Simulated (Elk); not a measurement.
The system is GaAs.

```
As Ga
1.0
     0.00000    2.82685    2.82685
     2.82685    0.00000    2.82685
     2.82685    2.82685    0.00000
As Ga
1 1
Direct
  0.75000 0.75000 0.75000
  0.00000 0.00000 0.00000
```

Base run:

* Program: Elk 11.2.3 (patched build)
* Functional: PBE
* Potentials or basis: APW+lo converged
* rgkmax: 10
* k mesh: 8 × 8 × 8
* Occupations: fermi-dirac, width 0.05 eV
* Spin: no spin polarisation

Its results: band gap on the k mesh 0.52 eV, direct.

Problem. The run is repeated on the same cell with these changes: functional from PBE to PBEsol. What comes out?

Solution. Band gap on the k mesh 0.44 eV, direct.

A k mesh can miss the band edges.

Not every run made on this cell is shown here.

Wall times with 2 atoms in the input: PBE single point, 1.7 min; PBEsol single point, 1.8 min. They ran on 4 threads of Arm Neoverse V1. This isn't a like-for-like benchmark. The hosts were shared, so the times are rough.
